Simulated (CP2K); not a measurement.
**WN2: band structure with r2SCAN**

The system is WN2.

```
CELL_PARAMETERS angstrom
2.91641 0.00000 0.00000
-1.45821 2.52569 0.00000
0.00000 0.00000 3.90111
ATOMIC_POSITIONS crystal
W 0.66667 0.33333 0.50000
N 0.00000 0.00000 0.18175
N 0.00000 0.00000 0.81825
```

The cell comes from a database or a generator and needn't be the stable form of this composition.

```json
{
  "Program": "CP2K 2026.2",
  "Task": "band structure",
  "Functional": "r2SCAN",
  "Potentials or basis": "POTENTIAL_UZH W GTH-SCAN-q14, N GTH-SCAN-q5; TZVP-MOLOPT-SCAN-GTH basis",
  "Density cutoff": "9184 eV",
  "k mesh": "10 × 10 × 7",
  "Occupations": "fermi-dirac, width 0.05 eV",
  "Spin": "no spin polarisation",
  "SCF solver": "diagonalisation with k points",
  "Quickstep method": "GPW",
  "EPS_DEFAULT": "1.0E-10",
  "EPS_SCF": "1.0E-6",
  "MAX_SCF": "100",
  "SCF_GUESS": "ATOMIC",
  "k points reduced by the point group": "yes",
  "Mesh centred on Gamma": "yes",
  "CHOLESKY": "OFF",
  "EPS_EIGVAL": "1.0E-7",
  "MIXING METHOD": "BROYDEN_MIXING",
  "MIXING ALPHA": "0.4",
  "NBUFFER": "8",
  "NGRIDS": "4",
  "Basis sets": "W TZVP-MOLOPT-SCAN-GTH-q14, N TZVP-MOLOPT-SCAN-GTH-q5",
  "Potentials": "W GTH-SCAN-q14 of POTENTIAL_UZH, N GTH-SCAN-q5 of POTENTIAL_UZH",
  "ADDED_MOS": "[15]",
  "Points a segment of the path (NPOINTS)": "8",
  "Bands added on the path": "6",
  "REL_CUTOFF (Ry)": "60 Ry",
  "MIXING BETA (1/bohr)": "1.5 1/bohr",
  "CUTOFF of the grids": "675 Ry"
}
```

| Quantity | Value |
| --- | --- |
| Pressure | -6.1 GPa |
| Largest force | 0.508 eV/Å |
| Band gap along the path | 1.24 eV, indirect (least direct gap 1.52 eV) |
| Mulliken charges | W +0.98; N -0.49 e |

Forces in eV/Å, atoms in the order of the input:
```
W    0.000  0.000  0.000
N    0.000  0.000  0.508
N    0.000  0.000 -0.508
```

Stress tensor (GPa, compression positive):
```
-6.47  0.00  0.00
 0.00 -6.47  0.00
 0.00  0.00 -5.47
```

Levels at the corners of the path, in eV from the valence-band top:
```tsv
point	band 8	band 9	band 10	band 11	band 12	band 13	band 14	band 15	band 16	band 17
Γ	-6.31	-6.31	-2.19	-2.19	-1.08	1.54	1.54	3.74	4.63	4.63
M	-8.70	-5.17	-4.00	-3.15	-2.21	3.34	3.60	5.72	7.80	9.38
K	-8.29	-7.20	-6.08	-1.43	-0.71	1.35	4.94	5.11	8.50	10.59
Γ	-6.31	-6.31	-2.19	-2.19	-1.08	1.54	1.54	3.74	4.63	4.63
A	-5.26	-5.26	-4.50	-4.50	-3.38	2.82	2.82	4.95	4.95	5.24
L	-6.83	-6.62	-5.69	-2.00	-1.11	3.97	4.07	4.58	5.04	5.78
H	-7.63	-6.23	-3.96	-3.65	0.00	1.74	1.88	4.77	6.00	9.57
A	-5.26	-5.26	-4.50	-4.50	-3.38	2.82	2.82	4.95	4.95	5.24
L	-6.83	-6.62	-5.69	-2.00	-1.11	3.97	4.07	4.58	5.04	5.78
M	-8.70	-5.17	-4.00	-3.15	-2.21	3.34	3.60	5.72	7.80	9.38
K	-8.29	-7.20	-6.08	-1.43	-0.71	1.35	4.94	5.11	8.50	10.59
H	-7.63	-6.23	-3.96	-3.65	0.00	1.74	1.88	4.77	6.00	9.57
```

Run time: 2.7 min on 1 thread of Arm Neoverse V2, with other jobs on the host, peak memory 0.4 GiB.

Caveat: Mulliken charges move with the basis; spin-orbit coupling is left out, which moves the levels of the heavy elements; the basis of atomic orbitals isn't converged, which shifts pressures, moduli and gaps.
